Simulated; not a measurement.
## Structures of Cu3Pt: which is lowest?

Plane-wave DFT with scalar-relativistic PAW potentials, cutoff 500 eV, Γ-centred meshes chosen by cell and gap, Gaussian smearing with energies taken to zero width. Every cell was relaxed (cell and atoms) in a run of its own, within the symmetry of its start. Functional: r2SCAN.

Relaxed structures (starts from databases or built by putting these elements on another compound's sites):
A. Fm-3m, 4 atoms in the computed cell, a = 5.858 Å; sites (symmetry × multiplicity) Cu -43m × 8 + m-3m × 4, Pt m-3m × 4; start: built
B. Pm-3m, 4 atoms in the computed cell, a = 3.683 Å; sites (symmetry × multiplicity) Cu 4/mm.m × 3, Pt m-3m × 1; start: database

**Question.** Rank them by energy. Could pressure change the order?

**Answer.**
| structure | group | E − E(lowest) (meV/atom) | V (Å³/atom) | gap on mesh (eV) |
| --- | --- | --- | --- | --- |
| B | Pm-3m | 0.0 | 12.49 | 0.00 |
| A | Fm-3m | 56 | 12.57 | 0.00 |

B is lowest, 56 meV/atom under A. The lowest is also the densest of these, so pressure wouldn't bring one of the others in at first order. Other structures may lie lower than all of these, and vibrations aren't counted.

Spin-orbit coupling is left out, which matters for the bands of heavy elements.

Timing: of two timed runs behind this (r2SCAN cell relaxation; inputs of 4 atoms), the shorter needed 83 s of wall time and the longer 2.9 min, on one thread of AMD EPYC 7R43 (Zen 3) or Arm Neoverse V2. The hosts were shared, so the times are rough. The program was a development build.
